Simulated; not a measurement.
## A run on Hf3Si2 that went wrong

Intended: Hf3Si2, PBE, plane waves and PAW. The input:

```yaml
crystal:
  lattice:
    - [6.98985191, 0.0, 0.0]
    - [0.0, 6.98985191, 0.0]
    - [0.0, 0.0, 3.66328402]
  atoms:
    - { symbol: Hf, position: [0.67322933, 0.82677067, 0.5] }
    - { symbol: Hf, position: [0.82677067, 0.32677067, 0.5] }
    - { symbol: Hf, position: [0.32677067, 0.17322933, 0.5] }
    - { symbol: Hf, position: [0.17322933, 0.67322933, 0.5] }
    - { symbol: Hf, position: [0.5, 0.5, 0.0] }
    - { symbol: Hf, position: [0.0, 0.0, 0.0] }
    - { symbol: Si, position: [0.62360275, 0.12360275, 0.0] }
    - { symbol: Si, position: [0.87639725, 0.62360275, 0.0] }
    - { symbol: Si, position: [0.12360275, 0.37639725, 0.0] }
    - { symbol: Si, position: [0.37639725, 0.87639725, 0.0] }
basis:
  ecutwfc: 420
kpoints:
  mp_grid: { grid: [6, 6, 10] }
hamiltonian:
  xc: pbe
scf:
  occupations: { method: gaussian, width: 0.1 }
  max_iter: 2
  convergence: { accept_max_iter: true }
  initial_density: { chi_scale: 0, normalization: atom }
output:
  forces: true
  stress: true
  eigenvalues: true
```

Command:

```bash
dft run input.yaml --threads 2 --pin off --max-ram 5120MiB --backend cpu --events-out ev --progress --plain --runs-dir out
```

From the log (HF is the Harris–Foulkes energy, dr2 the density residual in eV):

```text
Warning: output.stress: scf.convergence.accept_max_iter lets an SCF close with its threshold on dr2 unmet. What such a close leaves in the stress no threshold then bounds, and a free energy that looks settled does not show it. To mend it, remove scf.convergence.accept_max_iter
Pseudopotential: Hf, paw, valence charge 26, recommended cutoff 420 eV (normal)
Pseudopotential: Si, paw, valence charge 4, recommended cutoff 420 eV (normal)
Crystal: 10 atoms, lattice volume = 178.981 Å³
Basis set: ecut = 420 eV, 3489 PW (Γ), exchange–correlation on 96×96×50 points (8 copies of the dense FFT grid, shifted against one another)
Bands: 104, of which v1, the nominal top of the filled ones, is band 86 counted from 1 (85 counted from 0)
Symmetry: 16 space group operations
Space group: P4/mbm (ITA 127), of the structure as read, at distance tolerance 5.6e-5 Å
k-points: 60 of 360
Initial density: superposition of atomic densities
SCF iter   1: HF=-96880.730368 eV  Δρ=4.00e-2  dr2=4.34e0
SCF iter   2: F=-96878.842912 eV  HF=-96879.850857 eV  Δρ=2.36e-2  dr2=1.42e0
stopped at the declared iteration budget: scf.max_iter = 2 spent with dr2 = 1.4e0 eV against the standard gate 1.0e-7 eV (scf.convergence.accept_max_iter; the run is reported unconverged — every observable carries the unconverged density's error)
SCF 1 stopped at its iteration budget after 2 iterations (unconverged): F = -96878.842912 eV  dr2 = 1.42e0
SCF stopped at the declared iteration budget after 2 iterations (unconverged)
Free energy (F): -96878.842912 eV
E sigma→0 (E₀):  -96878.824947 eV
Entropy (-TS):   -0.035930 eV (-3.593 meV/atom)
Fermi energy:    18.109547 eV
--- Forces (eV/Å), atoms counted from 1 ---
  atom   1  Hf    -0.00813036     0.00813036    -0.00000000
  atom   2  Hf     0.00813036     0.00813036     0.00000000
  atom   3  Hf     0.00813036    -0.00813036    -0.00000000
  atom   4  Hf    -0.00813036    -0.00813036    -0.00000000
  atom   5  Hf    -0.00000000     0.00000000     0.00000000
  atom   6  Hf     0.00000000     0.00000000    -0.00000000
  atom   7  Si    -0.00514541    -0.00514541     0.00000000
  atom   8  Si     0.00514541    -0.00514541    -0.00000000
  atom   9  Si    -0.00514541     0.00514541     0.00000000
  atom  10  Si     0.00514541     0.00514541    -0.00000000
--- Stress (GPa, compression-positive) ---
        3.167077       0.000000       0.000000
        0.000000       3.167077       0.000000
        0.000000       0.000000       3.640789
  P = ⅓ Tr σ = 3.3250 GPa (33.250 kbar)
```

Problem. What is wrong, and how is it cured?

Solution. The fault is an unconverged density accepted at the iteration limit. The numbers come from a density that isn't self-consistent. The cure is a higher limit and no acceptance.

Fix (which also takes the starting density of the reference run):

```diff
 scf:
-  max_iter: 2
-  convergence: { accept_max_iter: true }
-  initial_density: { chi_scale: 0, normalization: atom }
```

With the mended input the run converges and gives no gap, a pressure of 1.99 GPa.

The mended run took 97 s on 2 threads of Intel(R) Xeon(R) Processor @ 2.50GHz (Skylake/Cascade Lake), on a shared host, peak memory 1.1 GiB.